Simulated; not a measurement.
# MgTe: a closer look at a trial structure, part 2 of 3

The task, for MgTe: get the carriers' masses and see how the gap depends on the functional.

DFT PBE, scalar-relativistic, plane waves, PAW.

## 7. Band edges anywhere in the zone (r2SCAN)

Contents of input.yaml:

```yaml
crystal:
  lattice:
    - [4.2344267997, 0.0, 0.0]
    - [-2.1172133998, 3.667121179, 0.0]
    - [0.0, 0.0, 6.8784702995]
  atoms:
    - { symbol: Mg, position: [0.0, 0.0, 0.5] }
    - { symbol: Mg, position: [0.0, 0.0, 0.0] }
    - { symbol: Te, position: [0.3333333333, 0.6666666667, 0.25] }
    - { symbol: Te, position: [0.6666666667, 0.3333333333, 0.75] }
basis:
  ecutwfc: 500
kpoints:
  mp_grid: { grid: [6, 6, 4] }
  band_path: { path: [VBM, CBM], npoints: 2 }
hamiltonian:
  xc: r2scan
scf:
  occupations: { method: gaussian, width: 0.02 }
output:
  forces: false
  stress: false
  eigenvalues: true
checkpoint:
  read: start.run
  write: ck
  compress: false
  write_wavefunctions: false
  write_every: 100000
```

The run is started by

```console
> dft run input.yaml --threads 1 --pin off --max-ram 2560MiB --backend cpu --events-out ev --progress --plain --runs-dir out
```

The log of the run, cut to the lines that bear on the results:

```text
Warning: RAYON_NUM_THREADS=1 ignored (pool sized by the plan → 1); use --threads N
[...]
Pseudopotentials: kind: paw
Pseudopotential: Mg, paw, valence charge 10, recommended cutoff 500 eV (meta_gga), Mg.paw
Pseudopotential: Te, paw, valence charge 16, recommended cutoff 500 eV (meta_gga), Te.paw
Functional definition: r2SCAN
[...]
Crystal: 4 atoms, lattice volume = 106.810 Å³
[...]
NSCF: frozen V_eff on 28 k-points
NSCF: frozen V_eff on 28 k-points
NSCF: frozen V_eff on 28 k-points
NSCF: frozen V_eff on 28 k-points
NSCF: frozen V_eff on 7 k-points
NSCF: frozen V_eff on 6 k-points
NSCF: frozen V_eff on 6 k-points
NSCF: frozen V_eff on 6 k-points
NSCF: frozen V_eff on 6 k-points
NSCF: frozen V_eff on 3 k-points
NSCF: frozen V_eff on 3 k-points
SCF converged after 2 iterations
Free energy (F): -17846.462337 eV
[...]
E sigma→0 (E₀):  -17846.462337 eV
Fermi energy:    8.028445 eV
[...]
--- Band table (eV; the first three rows and the last of 21) ---
[...]
```

It took 16 s on 1 thread of Intel Xeon 6975P-C (Granite Rapids), shared host; peak memory 0.57 GiB.

## 8. Eigenvalues a small step from each edge (r2SCAN)

input.yaml: that of step 7 with these lines changed.

```diff
@@ -14,3 +14,2 @@
   mp_grid: { grid: [6, 6, 4] }
-  band_path: { path: [VBM, CBM], npoints: 2 }
 hamiltonian:
@@ -23,2 +22,35 @@
   eigenvalues: true
+  eigenstates:
+    kpoints:
+      - [0.0, 0.0, 0.0]
+      - [0.013478599, -0.0067393, 0.0]
+      - [-0.013478599, 0.0067393, 0.0]
+      - [0.0, 0.011672809, 0.0]
+      - [0.0, -0.011672809, 0.0]
+      - [0.0, 0.0, 0.021894851]
+      - [0.0, 0.0, -0.021894851]
+      - [0.009530809, 0.003488518, 0.0]
+      - [-0.009530809, -0.003488518, 0.0]
+      - [0.009530809, -0.004765404, 0.015481998]
+      - [-0.009530809, 0.004765404, -0.015481998]
+      - [0.0, 0.008253923, 0.015481998]
+      - [0.0, -0.008253923, -0.015481998]
+      - [0.007781873, 0.002848363, 0.012640998]
+      - [-0.007781873, -0.002848363, -0.012640998]
+      - [0.333333, 0.333333, 0.0]
+      - [0.346811599, 0.3265937, 0.0]
+      - [0.319854401, 0.3400723, 0.0]
+      - [0.333333, 0.345005809, 0.0]
+      - [0.333333, 0.321660191, 0.0]
+      - [0.333333, 0.333333, 0.021894851]
+      - [0.333333, 0.333333, -0.021894851]
+      - [0.342863809, 0.336821518, 0.0]
+      - [0.323802191, 0.329844482, 0.0]
+      - [0.342863809, 0.328567596, 0.015481998]
+      - [0.323802191, 0.338098404, -0.015481998]
+      - [0.333333, 0.341586923, 0.015481998]
+      - [0.333333, 0.325079077, -0.015481998]
+      - [0.341114873, 0.336181363, 0.012640998]
+      - [0.325551127, 0.330484637, -0.012640998]
+    e_range: [-2.880093, 2.880093]
 checkpoint:
```

The run is started by

```console
> dft run input.yaml --threads 1 --pin off --max-ram 2560MiB --backend cpu --events-out ev --progress --plain --runs-dir out
```

The log of the run:

```text
Warning: RAYON_NUM_THREADS=1 ignored (pool sized by the plan → 1); use --threads N
[... 10 set-up lines as earlier in the session ...]
Crystal: 4 atoms, lattice volume = 106.810 Å³
Basis set: ecut = 500 eV, 2731 PW (Γ), exchange–correlation on 128×128×216 points (64 copies of the dense FFT grid, shifted against one another)
Bands: 32, of which v1, the nominal top of the filled ones, is band 26 counted from 1 (25 counted from 0)
[... 2 set-up lines as earlier in the session ...]
k-points: 21 of 144
[... 7 set-up lines as earlier in the session ...]
Initial density: read from a saved state, or passed on in memory by an earlier SCF of this step, an earlier step, the calling program or the single point that the run made first
Stability of the state it starts from, as read at its close in the unpolarized treatment: not read negative (Ritz values of 1 − χ₀K, real part plus size of imaginary part, from 1.0 to 1.2, by its mixing steps under the symmetry group of the SCF that read it)
[... 2 set-up lines as earlier in the session ...]
iter 1 solved again at ethr=3.92e-8 eV; its pass at ethr=3.10e-3 eV (dr2=2.04e-5 eV) is discarded
SCF iter   1: F=—  HF=-17846.462337 eV  |F-HF|=—  |Δ(HF+E_count)|=         —  Δρ=8.87e-6  dr2=7.74e-8  dr2_τ=1.79e-9  ethr=3.92e-8  ⟨swp⟩=4.3  Hψ=5374  notcnv=0
preconditioner: auto → Resta (q_TF=auto, 2.420 Å⁻¹)  ε∞=3.3  [insulator: Δε(μ)=1.380 eV  Ē_g=9.390 eV  σ=0.020 eV  W_gap=1.00  n_scr=22 (ndim 8)  ℏωp=14.4 eV  f_vac=0.005  D(μ)=0.00/eV (n_scr^D=0)  ε∞_Penn≈3.3]
SCF iter   2: F=-17846.462337 eV  HF=-17846.462337 eV  |F-HF|=4.64e-8  |Δ(HF+E_count)|=   3.77e-8  Δρ=6.24e-6  dr2=3.80e-8  dr2_τ=7.70e-10  ethr=1.49e-10  ⟨swp⟩=5.6  Hψ=2360  notcnv=0
SCF 1 converged in 2 iterations: F = -17846.462337 eV  dr2 = 3.80e-8
NSCF: frozen V_eff on 30 k-points
SCF converged after 2 iterations
Free energy (F): -17846.462337 eV
Harris-Foulkes:  -17846.462337 eV  (|F-HF|=4.64e-8)
Internal energy: -17846.462337 eV  (E = F + TS)
E sigma→0 (E₀):  -17846.462337 eV
Fermi energy:    8.028445 eV
--- Per-component energies (eV) ---
  E_band       = -1264.982733
  E_kinetic    = 512.995340
  E_local      = -5650.297474  (includes V_loc(G=0)·N_el)
  E_nonlocal   = -428.451769
  E_hartree    = 2730.218225
  E_xc         = -285.766897
  E_vxc        = -303.083073  (∫ρ·V_xc dr)
  E_paw        = -9968.215098  (= ΣΔE_a)
  E_vpaw       = -875.064170  (= ΣTr[D̂ρ^β])
  E_aug_tail   = -0.000076  (compensation charges beyond the density's cutoff)
  E_vtau       = 18.474863  (kinetic-family band-sum trace: ∫τ·v_τ [+ j·A + Jᵃ·Aᵃ] dr)
  E_ewald      = -4757.461882
  E_core_change = 0.517295  (= ΣΔE_core)
  E_smearing   = -0.000000  (= −TS)
  E_closure    = 0.000000  (closes the sum)
  Σ components = -17846.462337   (vs F -17846.462337, Δ=0.00e0)
--- Band table (eV; the first three rows and the last of 21) ---
  k-point 0: bands = ["-71.7530", "-71.7527", "-36.8506", "-36.8506", "-36.8505", "-36.8500", "-36.8500", "-36.8437", "-29.1569", "-29.1569", "-29.1548", "-29.1548", "-29.1532", "-29.1532", "-29.1531", "-29.1531", "-29.1459", "-29.1450", "-4.4486", "-3.2873", "2.4876", "6.7254", "6.7254", "7.1728", "7.1728", "7.3385", "9.9355", "10.8460", "13.0054", "13.1847", "13.1847", "14.2401"]
  k-point 1: bands = ["-71.7529", "-71.7527", "-36.8505", "-36.8505", "-36.8501", "-36.8501", "-36.8495", "-36.8447", "-29.1566", "-29.1566", "-29.1551", "-29.1551", "-29.1531", "-29.1531", "-29.1531", "-29.1531", "-29.1457", "-29.1452", "-4.3157", "-3.5100", "3.0379", "6.1941", "6.7933", "6.7933", "7.1113", "7.1113", "10.5160", "10.8873", "12.9038", "12.9038", "13.3411", "13.3411"]
  k-point 2: bands = ["-71.7529", "-71.7529", "-36.8503", "-36.8503", "-36.8503", "-36.8503", "-36.8471", "-36.8471", "-29.1559", "-29.1559", "-29.1559", "-29.1559", "-29.1531", "-29.1531", "-29.1531", "-29.1531", "-29.1455", "-29.1455", "-3.9545", "-3.9545", "4.4301", "4.4301", "6.9554", "6.9554", "6.9554", "6.9554", "10.8839", "10.8839", "12.8415", "12.8415", "12.8415", "12.8415"]
  k-point 20: bands = ["-71.7528", "-71.7528", "-36.8508", "-36.8508", "-36.8507", "-36.8507", "-36.8471", "-36.8471", "-29.1564", "-29.1564", "-29.1564", "-29.1564", "-29.1519", "-29.1519", "-29.1516", "-29.1516", "-29.1440", "-29.1440", "-3.0044", "-3.0044", "3.4344", "3.4344", "3.7285", "3.7285", "6.6130", "6.6130", "11.2794", "11.2794", "11.3389", "11.3389", "14.3369", "14.3369"]
```

Wall time 7.3 s (1 thread of Intel Xeon 6975P-C (Granite Rapids), shared host); peak memory 0.57 GiB.

The search puts the valence top at k = (0.000, 0.000, 0.000) and the conduction bottom at (0.333, 0.333, 0.000), 1.38 eV apart.

Curvature masses (electron masses; step 0.02 1/Å; n/a where the band is flat or the point is no extremum):

```
 carrier  band     x     y     z  [110]  [101]  [011]  [111]
    hole    26  2.02  2.02  0.12   2.02   0.24   0.24   0.34
electron    27  0.34  0.34  0.23   0.34   0.28   0.28   0.29
```

Spin-orbit coupling is left out. With atoms this heavy it splits and remixes the bands at the edges, so these masses, of holes above all, would change.

(Continued in part 3 of 3.)
